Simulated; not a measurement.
All numbers below come from DFT PBE, scalar-relativistic, plane waves, PAW. Settings: cutoff 420 eV, Γ-centred meshes no coarser than 0.19 Å⁻¹ for metals and 0.3 Å⁻¹ for insulators (2π included), Gaussian smearing.

These are static lattice energies at zero pressure. The comparison covers the computed candidates alone. For metals, differences of a few meV/atom aren't resolved. No run is spin-polarised.

3 distinct structures were compared, and only named types are asked about.

Which is lower for NaAg2, the fluorite or the cubic Laves (C15) structure, and by how much?

The cubic Laves (C15) structure, by 462 meV/atom. It takes 21.5 Å³/atom against 24.3.

Run times: 7 of the runs behind this (PBE cell relaxation) took 13 s to 2.8 min of wall time each (median 29 s), on 1 to 2 threads of various Arm Neoverse and Intel Xeon processors (where recorded). Some shared hosts; development build.
